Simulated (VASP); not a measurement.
TeO2:

```
CELL_PARAMETERS angstrom
4.83262 0.00000 0.00000
0.00000 4.83262 0.00000
0.00000 0.00000 7.65129
ATOMIC_POSITIONS crystal
Te 0.97227 0.97227 0.50000
Te 0.52773 0.47227 0.75000
Te 0.47227 0.52773 0.25000
Te 0.02773 0.02773 0.00000
O 0.73979 0.86074 0.31512
O 0.26021 0.13926 0.81512
O 0.86074 0.73979 0.68488
O 0.36074 0.76021 0.06512
O 0.13926 0.26021 0.18488
O 0.23979 0.63926 0.43488
O 0.76021 0.36074 0.93488
O 0.63926 0.23979 0.56512
```

The cell is a database's computed one.

* Program: VASP 6.6.1
* Task: relaxation of cell and atoms
* Functional: PBEsol
* Potentials or basis: VASP PAW PBE potentials, release 64 (Te, O)
* Cutoff: 600 eV
* k mesh: 4 × 4 × 4
* Occupations: gaussian, width 0.02 eV
* Spin: no spin polarisation

At the start: pressure 1.6 GPa; volume 14.89 Å³/atom.

**Question.** How do energy, volume and symmetry change on relaxing?

**Answer.** Over 29 steps the energy falls by 9.5 meV/atom and the volume is 14.38 Å³/atom (-3.5 %); space group P4_12_12 (No. 92, to 0.05 Å).

The path:
```
step  energy change (eV)  largest force (eV/Å)  pressure (GPa)  volume (Å³)
   1              0.0000                0.5751            1.62       178.69
   2              0.0640                0.8198           -5.00       182.61
   3             -0.0305                0.1587           -0.91       180.06
   4             -0.0496                0.1382           -0.61       178.64
   5             -0.0759                0.1580            0.54       174.44
   6             -0.0879                0.1470           -0.43       174.45
   7             -0.0885                0.1532           -0.67       174.45
   8             -0.0936                0.1514            0.42       173.08
   9             -0.0941                0.1102            0.17       173.40
  10             -0.1011                0.0964            0.03       172.99
  11             -0.1090                0.0714           -0.24       171.82
  12             -0.1098                0.0754            0.68       170.84
  13             -0.1104                0.0548            0.32       171.22
  14             -0.1117                0.0718           -0.03       171.43
  15             -0.1118                0.0498            0.04       171.39
  16             -0.1125                0.0222            0.16       171.56
  17             -0.1126                0.0229            0.22       171.63
  18             -0.1130                0.0460           -0.08       172.13
  19             -0.1130                0.0482           -0.10       172.17
  20             -0.1134                0.0195            0.00       172.39
  21             -0.1134                0.0189            0.05       172.62
  22             -0.1134                0.0176            0.00       172.58
  23             -0.1134                0.0145           -0.02       172.49
  24             -0.1134                0.0161            0.00       172.54
  25             -0.1135                0.0108           -0.06       172.57
  26             -0.1135                0.0102           -0.06       172.57
  27             -0.1135                0.0080            0.05       172.47
  28             -0.1135                0.0052            0.01       172.51
  29             -0.1135                0.0040            0.00       172.51
```

Final structure:
```
Te O
1.0
     4.81561    0.00000    0.00000
     0.00000    4.81561    0.00000
     0.00000    0.00000    7.43916
Te O
4 8
Direct
  0.98269 0.98269 0.50000
  0.51731 0.48269 0.75000
  0.48269 0.51731 0.25000
  0.01731 0.01731 0.00000
  0.75093 0.85825 0.30628
  0.24907 0.14175 0.80628
  0.85825 0.75093 0.69372
  0.35825 0.74907 0.05628
  0.14175 0.24907 0.19372
  0.25093 0.64175 0.44372
  0.74907 0.35825 0.94372
  0.64175 0.25093 0.55628
```

Caveat: the PAW data sets were made with another functional, which shifts forces and pressure a little.

Timing: the PBEsol cell relaxation behind this (12 atoms in its input) needed 29 min of wall time on one MPI rank of Intel Xeon 6975P-C (Granite Rapids). Command: `mpirun -np 1 vasp_std > vasp.out`. The host was shared, so the time is rough.
